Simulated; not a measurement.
**YCl3: gradients before and after relaxing the atoms**

Start: a structure deposited in the COD.

```yaml
crystal:
  lattice:
    - [3.46000, -5.97000, 0.00000]
    - [3.46000, 5.97000, 0.00000]
    - [-2.30789, 0.00000, 6.01226]
  atoms:
    - { symbol: Y, position: [0.83400, 0.16600, 0.00000] }
    - { symbol: Y, position: [0.16600, 0.83400, 0.00000] }
    - { symbol: Cl, position: [0.21100, 0.21100, 0.24700] }
    - { symbol: Cl, position: [0.78900, 0.78900, 0.75300] }
    - { symbol: Cl, position: [0.05000, 0.40800, 0.76000] }
    - { symbol: Cl, position: [0.59200, 0.95000, 0.24000] }
    - { symbol: Cl, position: [0.95000, 0.59200, 0.24000] }
    - { symbol: Cl, position: [0.40800, 0.05000, 0.76000] }
```

Atoms are numbered from 1 in the order listed; like atoms form one site, named after its first atom.

Computed with an electronic-structure code: DFT, r2SCAN, plane waves and PAW, scalar-relativistic, 500 eV cutoff, Γ-centred 6×6×6 k-points, Fermi–Dirac smearing 0.01 eV.

The largest force at the start is 0.45 eV/Å. Relaxing the ions at fixed cell moves them by 0.073 Å at most (atom 6, Cl) and 0.053 Å rms.

```json
{"site": "Y", "atom": "1", "moved (Å)": "0.005", "first shell before": "6 Cl at 2.58–2.69 Å", "first shell after": "6 Cl at 2.65 Å", "V_zz before (10²¹ V/m²)": "-4.15", "η before": "0.55"}
{"site": "Cl3", "atom": "3", "moved (Å)": "0.025", "first shell before": "2 Y at 2.63 Å, angle 98°", "first shell after": "2 Y at 2.65 Å, angle 97°", "V_zz before (10²¹ V/m²)": "-4.24", "η before": "0.63"}
{"site": "Cl5", "atom": "5", "moved (Å)": "0.073", "first shell before": "2 Y at 2.58–2.69 Å, angle 99°", "first shell after": "2 Y at 2.65 Å, angle 98°", "V_zz before (10²¹ V/m²)": "-3.35", "η before": "0.83"}
```

Problem. How do the gradients change?

Solution. 

```
site  atom  V_zz after  η after  change of V_zz
   Y     1        1.65     0.16               –
 Cl3     3       -3.95     0.59           +0.29
 Cl5     5       -3.90     0.61           -0.55
```

The largest change of V_zz along a kept axis is on Cl5, from -3.35 to -3.90. The whole tensor moves most on Y, by 4.12 along its most changed direction. In per cent, |V_zz| changes by -7 to +16 on Cl (all sites that start above 0.5, bar those whose gradient vanishes or changes sign or whose main axis turns by over 40°). Where |V_zz| stays above 0.1 and the axes keep their order, η moves most on Cl5, from 0.83 to 0.61. On Y the largest principal value lies along another axis in the second run, so the two V_zz can't be compared directly.

Without spin–orbit coupling (the program notes it for Y) the gradients can shift by some per cent, and by up to a factor of two, as the program warns.

Time and hardware: of two timed runs behind this (inputs of 8 atoms), the shorter took 95 s of wall time and the longer 5.4 min, on one thread of Arm Neoverse V2. Launch command: `dft run input.yaml --threads 1 --pin off --max-ram 3072MiB --backend cpu --events-out ev --progress --plain --runs-dir out`. The hosts were shared, and the program was a development build.
